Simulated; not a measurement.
The system is MgSe.

```
Se Mg
1.0
     4.22147    0.00000    0.00000
    -2.11073    3.65590    0.00000
     0.00000    0.00000    6.81672
Se Mg
2 2
Direct
  0.33333 0.66667 0.37669
  0.66667 0.33333 0.87669
  0.33333 0.66667 0.99831
  0.66667 0.33333 0.49831
```

The cell comes from a database or a generator and needn't be the stable form of this composition.

Base run:

* Program: an electronic-structure code
* Functional: LDA
* Potentials or basis: built-in PAW
* Cutoff: 420 eV (not typed: the program's choice for these potentials)
* k mesh: 7 × 7 × 4
* Occupations: fermi-dirac, width 0.05 eV
* Spin: no spin polarisation

Its results: band gap on the k mesh 2.39 eV, direct; pressure -1.8 GPa; largest force 0.008 eV/Å.

After a change of settings the same cell gave: band gap on the k mesh 2.52 eV, direct; pressure -0.3 GPa; largest force 0.012 eV/Å. Which change was it?
A. functional from LDA to PBEsol
B. functional from LDA to r2SCAN; cutoff from 420 eV (not typed: the program's choice for these potentials) to 500 eV (not typed: the program's choice for these potentials)
C. functional from LDA to PBE

A.

PBEsol binds less tightly than LDA, so the same cell stands under more pressure.

Caveats: the PAW data sets come from PBE, with cores solved anew for the run's functional, which leaves a small shift of forces and pressure.

Wall times with 4 atoms in the input: PBEsol band structure, 17 s; PBE band structure, 18 s; LDA band structure, 25 s; r2SCAN band structure, 51 s. They ran on one thread of Intel Xeon at 2.3 GHz. Each time covers all that its run computed. The hosts were shared, so the times are rough. The program was a development build.
